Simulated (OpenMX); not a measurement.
The system is Nb3Si.

```
Nb Si
1.0
     4.22000    0.00000    0.00000
     0.00000    4.22000    0.00000
     0.00000    0.00000    4.22000
Nb Si
3 1
Cartesian
  2.1100 2.1100 0.0000
  2.1100 0.0000 2.1100
  0.0000 2.1100 2.1100
  0.0000 0.0000 0.0000
```

Program: OpenMX 3.8.5. Alike in all runs: task single point; potentials or basis OpenMX 2013 PBE set, Nb7.0-s3p2d2, Si7.0-s2p2d1, grid cutoff 400 Ry; no spin polarisation; cell as given; k mesh 5 × 5 × 5; smearing fermi-dirac 0.05 eV.

**Question.** Order these runs on this cell by their pressure, lowest first.
A. level PBE+D4
B. level PBE
C. level PBE+D3(BJ)

**Answer.** C (-19.4 GPa), A (-16.9 GPa), B (-14.2 GPa).

Caveats: the basis of atomic orbitals isn't converged, which shifts pressures, moduli and gaps; pairwise dispersion overbinds metals, which lowers pressure and volume (some runs).

Wall time of the runs with 4 atoms in the input: PBE+D4 single point, 2.8 min; PBE+D3(BJ) single point, 2.9 min; PBE single point, 3.1 min. They ran on one thread of AMD EPYC 7R43 (Zen 3). This isn't a like-for-like benchmark. The hosts were shared, so the times are rough.
